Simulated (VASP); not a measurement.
Crystal: CrClO.

```
Cr Cl O
1.0
     3.19008    0.00000    0.00000
     0.00000    3.86656    0.00000
     0.00000    0.00000    7.95246
Cr Cl O
2 2 2
Direct
  0.00000 0.00000 0.10604
  0.50000 0.50000 0.89396
  0.00000 0.50000 0.68142
  0.50000 0.00000 0.31858
  0.50000 0.00000 0.94782
  0.00000 0.50000 0.05218
```

The cell is a database's computed one.

```yaml
Program: VASP 6.6.1
Task: relaxation of cell and atoms
Functional: PBE
Dispersion: D3(BJ)
Potentials_or_basis: VASP PAW PBE potentials, release 64 (Cr_pv, Cl, O)
Cutoff: 600 eV
k_mesh: 8 × 8 × 4
Occupations: gaussian, width 0.03 eV
Spin: collinear spin, ferromagnetic start
Starting_moments: "[3.0, 3.0, 0.0, 0.0, 0.0, 0.0] μB"
Hubbard_terms: Cr d U = 3.7 eV
```

At the start: pressure 4.0 GPa; volume 16.35 Å³/atom.

Q: How do energy, volume and symmetry change on relaxing?

A: Over 20 steps the energy falls by 8.7 meV/atom and the volume is 16.36 Å³/atom (+0.1 %); space group Pmmn (No. 59, to 0.05 Å); moment 6.00 μB per cell.

Step by step:
```csv
step,energy change (eV),largest force (eV/Å),pressure (GPa),volume (Å³)
1,0.0000,0.3902,4.02,98.09
2,-0.0126,0.2566,-3.14,104.03
3,-0.0450,0.0427,-0.05,101.23
4,-0.0450,0.0374,0.04,101.17
5,-0.0457,0.0644,-0.01,101.15
6,-0.0458,0.0795,-0.02,101.15
7,-0.0463,0.0541,-0.12,101.11
8,-0.0468,0.0903,-0.31,101.05
9,-0.0471,0.0891,-0.27,100.95
10,-0.0480,0.0901,-0.20,100.66
11,-0.0492,0.0888,-0.04,100.08
12,-0.0500,0.0985,0.32,98.91
13,-0.0507,0.0850,0.23,98.78
14,-0.0514,0.0499,-0.04,98.39
15,-0.0517,0.0422,0.00,98.34
16,-0.0522,0.0240,-0.05,98.22
17,-0.0522,0.0258,-0.02,98.21
18,-0.0522,0.0141,0.03,98.18
19,-0.0523,0.0123,0.03,98.17
20,-0.0523,0.0098,-0.02,98.19
```

Final structure:
```
Cr Cl O
1.0
     3.22860    0.00000    0.00000
     0.00000    3.91596    0.00000
     0.00000    0.00000    7.76618
Cr Cl O
2 2 2
Direct
  0.00000 0.00000 0.11032
  0.50000 0.50000 0.88968
  0.00000 0.50000 0.66991
  0.50000 0.00000 0.33009
  0.50000 0.00000 0.94581
  0.00000 0.50000 0.05419
```

Caveat: only a ferromagnetic start was run, and an antiferromagnetic order may lie lower in energy.

Cost: the PBE+D3(BJ)+U cell relaxation behind this (6 atoms in its input) took 29 min of wall time on 2 MPI ranks of Intel Xeon 6975P-C (Granite Rapids). Launch command: `mpirun -np 2 vasp_std > vasp.out`. The host was shared, so the time is rough.
